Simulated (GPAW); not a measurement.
HfTe2:

```xyz
3
Lattice="3.9924 0.0000 0.0000 -1.9962 3.4575 0.0000 0.0000 0.0000 7.0324" Properties=species:S:1:pos:R:3 pbc="T T T"
Hf    0.0000    0.0000    0.0000
Te    1.9962    1.1525    5.2933
Te    0.0000    2.3050    1.7391
```

The cell is a database's computed one.

```yaml
Program: GPAW 26.7.0
Task: relaxation of cell and atoms
Functional: PBE
Potentials_or_basis: GPAW PAW data sets (gpaw-data 1.2.1)
Cutoff: 600 eV
Basis: pw
k_mesh: 6 × 6 × 3
Occupations: fermi-dirac, width 0.05 eV
Spin: no spin polarisation
```

At the start: pressure 0.5 GPa; volume 32.36 Å³/atom.

**Question.** How do energy, volume and symmetry change on relaxing?

**Answer.** Over 24 steps the energy falls by 3.5 meV/atom and the volume is 32.28 Å³/atom (-0.2 %); space group P-3m1 (No. 164, to 0.05 Å).

Step by step:
```csv
step,energy change (eV),largest force (eV/Å),pressure (GPa),volume (Å³)
1,0.0000,0.2189,0.48,97.07
2,-0.0018,0.1836,0.35,97.17
3,-0.0044,0.1198,0.10,97.33
4,-0.0065,0.0401,-0.18,97.50
5,-0.0077,0.0366,-0.43,97.60
6,-0.0082,0.0904,-0.55,97.55
7,-0.0084,0.0858,-0.53,97.53
8,-0.0086,0.0770,-0.48,97.47
9,-0.0089,0.0643,-0.41,97.40
10,-0.0093,0.0483,-0.33,97.30
11,-0.0096,0.0300,-0.23,97.19
12,-0.0099,0.0106,-0.12,97.06
13,-0.0100,0.0081,-0.02,96.94
14,-0.0101,0.0254,0.09,96.81
15,-0.0101,0.0381,0.18,96.70
16,-0.0102,0.0373,0.17,96.71
17,-0.0102,0.0358,0.17,96.71
18,-0.0102,0.0335,0.16,96.72
19,-0.0102,0.0305,0.15,96.73
20,-0.0103,0.0268,0.13,96.75
21,-0.0103,0.0226,0.11,96.76
22,-0.0104,0.0179,0.09,96.78
23,-0.0104,0.0122,0.07,96.81
24,-0.0105,0.0056,0.05,96.83
```

Final structure:
```
Hf Te
1.0
     3.96499    0.00000    0.00000
    -1.98249    3.43378    0.00000
     0.00000    0.00000    7.11218
Hf Te
1 2
Direct
  0.00000 0.00000 0.00000
  0.66667 0.33333 0.75044
  0.33333 0.66667 0.24956
```

Caveat: the real-space grid changes only in steps as the cell moves; this functional lacks dispersion, which binds the layers, so the pressure and a relaxed spacing across them are unreliable.

The PBE cell relaxation behind this (3 atoms in its input) needed 9.6 min of wall time on one thread of Arm Neoverse V1. The host was shared, so the time is rough.
